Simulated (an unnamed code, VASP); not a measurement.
## SrTe: VASP beside the unnamed code

```
Sr Te
1.0
     4.21055    0.00000    0.00000
     0.00000    4.21055    0.00000
     0.00000    0.00000    3.96528
Sr Te
1 1
Direct
  0.00000 0.00000 0.00000
  0.50000 0.50000 0.50000
```

Change from the starting cell: strain +0.030 along x and y, -0.030 along z, atoms carried along.

Alike in both runs: task single point; functional PBEsol; k mesh 8 × 8 × 8; occupations gaussian, width 0.03 eV; no spin polarisation.

```csv
,VASP,unnamed code
version,VASP 6.6.1,unnamed code
potentials or method,"VASP PAW PBE potentials, release 64 (Sr_sv, Te)","scalar-relativistic, plane waves, PAW"
plane-wave cutoff (eV),520,420
valence electrons in the cell,16,26
```

```tsv
	VASP	unnamed code	unnamed code less VASP
gap on the k mesh at the Fermi level (eV)	0.12	0.10	-0.020
least direct gap on the mesh (eV)	0.12	0.10	-0.020
pressure (GPa)	-2.6	-2.7	-0.12
largest component of the traceless stress (GPa)	3.58	3.59	+0.002
```

With one functional, cell and mesh, what is left measures potentials, basis and numerics. The two sets of potentials don't hold the same shells in valence.

Caveats: the PAW data sets were made with another functional, which shifts forces and pressure a little (VASP); spin-orbit coupling is left out, which moves the levels of the heavy elements. A k mesh can miss the band edges.
